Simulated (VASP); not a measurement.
SBr: density of states with r2SCAN+D4

SBr:

```xyz
8
Lattice="13.4900 0.0000 0.0000 0.0000 3.3940 2.6225 0.0000 -3.3940 2.6225" Properties=species:S:1:pos:R:3 pbc="T T T"
Br    8.9285   -0.3847    2.6225
Br    4.5615    0.3847    2.6225
Br   11.3065    3.0093    2.6225
Br    2.1835   -3.0093    2.6225
S     7.3763   -0.7412    4.1934
S     6.1137    0.7412    4.1934
S    12.8587   -0.7412    1.5709
S     0.6313    0.7412    1.5709
```

```
Program                : VASP 6.6.1
Task                   : density of states
Functional             : r2SCAN
Dispersion             : D4
Potentials or basis    : VASP PAW PBE potentials, release 64 (Br, S)
Cutoff                 : 520 eV
k mesh                 : 2 × 7 × 7
Occupations            : tetrahedron
Spin                   : no spin polarisation
Further INCAR settings : ALGO = Normal; EDIFF = 1e-07; NBANDS = 36
```

```json
{"Pressure": "0.3 GPa", "Largest force": "0.486 eV/Å", "Band gap on the k mesh": "2.43 eV, indirect (least direct gap 2.55 eV)", "Valence electrons inside the program's atomic spheres": "Br 4.85; S 3.61", "Dispersion energy per atom": "-0.092 eV"}
```

Forces on the atoms (eV/Å):
```
Br   0.272 -0.016 -0.202
Br  -0.272  0.016 -0.202
Br  -0.272 -0.016 -0.202
Br   0.272  0.016 -0.202
S   -0.355  0.263  0.202
S    0.355 -0.263  0.202
S    0.355  0.263  0.202
S   -0.355 -0.263  0.202
```

Stress tensor (GPa, compression positive):
```
 0.90  0.00  0.00
 0.00 -0.55  0.00
 0.00  0.00  0.69
```

Levels at points of the mesh, in eV from the valence-band top:
```csv
k point,band 22,band 23,band 24,band 25,band 26,band 27,band 28,band 29,band 30,band 31
"(0.00, 0.00, 0.00)",-1.23,-0.87,-0.62,-0.33,-0.19,2.44,2.45,2.47,2.72,4.24
"(0.50, 0.00, 0.00)",-1.30,-0.83,-0.83,-0.19,-0.19,2.43,2.43,2.61,2.61,4.27
```

States per cell in windows of 1 eV (zero at the valence-band top; states under -8 eV left out):
```tsv
from (eV)	total	Br1_p	Br2_p	Br3_p	Br4_p	S5_p	S6_p
-8.0	0.00	0.00	0.00	0.00	0.00	0.00	0.00
-7.0	0.00	0.00	0.00	0.00	0.00	0.00	0.00
-6.0	3.97	0.23	0.23	0.23	0.23	0.37	0.37
-5.0	7.57	0.32	0.32	0.32	0.32	0.66	0.66
-4.0	0.51	0.02	0.02	0.02	0.02	0.05	0.05
-3.0	7.92	0.78	0.78	0.78	0.78	0.32	0.32
-2.0	7.84	1.02	1.02	1.02	1.02	0.16	0.16
-1.0	8.01	0.72	0.72	0.72	0.72	0.50	0.50
0.0	0.00	0.00	0.00	0.00	0.00	0.00	0.00
1.0	0.00	0.00	0.00	0.00	0.00	0.00	0.00
2.0	5.12	0.32	0.32	0.32	0.32	0.37	0.37
3.0	2.86	0.16	0.16	0.16	0.16	0.26	0.26
4.0	2.60	0.03	0.03	0.03	0.03	0.23	0.23
5.0	1.45	0.02	0.02	0.02	0.02	0.15	0.15
6.0	0.05	0.00	0.00	0.00	0.00	0.00	0.00
7.0	4.39	0.04	0.04	0.04	0.04	0.03	0.03
```

It took 15 min on 1 thread of Intel(R) Xeon(R) Platinum 8488C (Sapphire Rapids) (shared host), peak memory 0.48 GiB.

Caveat: the PAW data sets were made with another functional, which shifts forces and pressure a little; an odd mesh through Γ misses points on the zone boundary, where band edges often lie.
